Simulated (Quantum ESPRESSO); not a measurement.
TlBr under changes of volume

One of the cells (31.522 Å³/atom); the others are scaled copies at fixed shape and fractional positions:

```
CELL_PARAMETERS angstrom
3.98000 0.00000 0.00000
0.00000 3.98000 0.00000
0.00000 0.00000 3.98000
ATOMIC_POSITIONS crystal
Tl 0.00000 0.00000 0.00000
Br 0.50000 0.50000 0.50000
```

| Item | Value |
| --- | --- |
| Program | Quantum ESPRESSO 7.5 |
| Functional | PBE |
| Potentials or basis | SSSP 1.3 efficiency PBE |
| Cutoff | 748 eV |
| Density cutoff | 5987 eV |
| k mesh | 7 × 7 × 7 |
| Occupations | fermi-dirac, width 0.05 eV |
| Spin | no spin polarisation |

| volume (Å³/atom) | energy over the lowest point (meV/atom) | pressure (GPa) | gap on the mesh (eV) |
| --- | --- | --- | --- |
| 29.631 | 30.89 | 2.9 | 2.21 |
| 30.262 | 20.22 | 2.2 | 2.24 |
| 30.892 | ? | ? | ? |
| 31.522 | 6.22 | 1.0 | 2.30 |
| 32.153 | 2.43 | 0.6 | 2.33 |
| 32.783 | 0.44 | 0.1 | 2.35 |
| 33.414 | 0.00 | -0.3 | 2.38 |

Problem. What does the run at 30.892 Å³/atom give?

Solution. Energy over the lowest point 12.08 meV/atom; pressure 1.6 GPa; gap on the mesh 2.27 eV.

Worked out: A Birch-Murnaghan fit of order 3 (a polynomial in V^(-2/3)) to the other rows has its minimum at 33.27 Å³/atom with B0 = V·E''(V) = 19.6 GPa and B' = 5.2. It gives 12.08 meV/atom at 30.892 Å³/atom, against the run's 12.08, and -dE/dV = 1.8 GPa, against 1.6. A straight line through the other rows of the gap, of slope 1.41 eV per unit of ln V (its deformation potential), gives 2.27 eV, against the run's 2.27.

Energies are extrapolated to zero smearing.

Caveats: spin-orbit coupling is left out, which as a rule narrows the gap of such compounds by several tenths of an eV; an odd mesh through Γ misses points on the zone boundary, where band edges often lie.

Cost: 7 timed runs behind this (PBE single point; inputs of 2 atoms) took 28 to 33 s of wall time each (median 29 s), on one thread of Arm Neoverse V1. Launch command: `OMP_NUM_THREADS=1 pw.x -in pw.in > pw.out`. The hosts were shared with other jobs, which can slow a run.
